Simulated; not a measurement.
# CaCd: how the free axis answers a strain

CaCd, Pm-3m, a = 3.816 Å. The structure is a Materials Project entry; whether it is the stable form wasn't checked. The program: r2SCAN, PAW, 500 eV, Γ-centred 12×12×12 mesh on 2 atoms, Gaussian smearing 0.10 eV; no spin polarisation. Series: biaxial strain in the a-b plane, c and atoms relaxed; x is the strain in per cent. y is the change of c in per cent of 3.816 Å.

| x (%) | y (%) |
| --- | --- |
| -6.0 | ? |
| -4.0 | 5.35 |
| -2.0 | 2.71 |
| 0.0 | 0.00 |
| 2.0 | -1.89 |
| 4.0 | -3.20 |
| 6.0 | -4.58 |

Problem. Fit y = c1 x + c2 x² to the other rows, say what c1 measures, and predict the missing y.

Solution. Least squares on the rows shown. y = −1.105 x + 0.06056 x². With no stress along c, c1 = −2C12/C11 = -1.105. At x = -6.0 the fit asked for gives 8.81 %. The run gave 8.03 %, so the fit is 0.78 % too high, 6.2 % of the span of the series, against an rms of 0.18 % on the fitted rows. The row lies outside the fitted range. With a term in x³ added, a fit to the same known rows predicts 9.21 %, further off still.

Wall times with 2 atoms in the input, where recorded: r2SCAN single point, 13 s; r2SCAN cell relaxation (6 runs), 84 s to 2.2 min each. They ran on one thread (processor not recorded). Each time covers all that its run computed. The program was a development build.
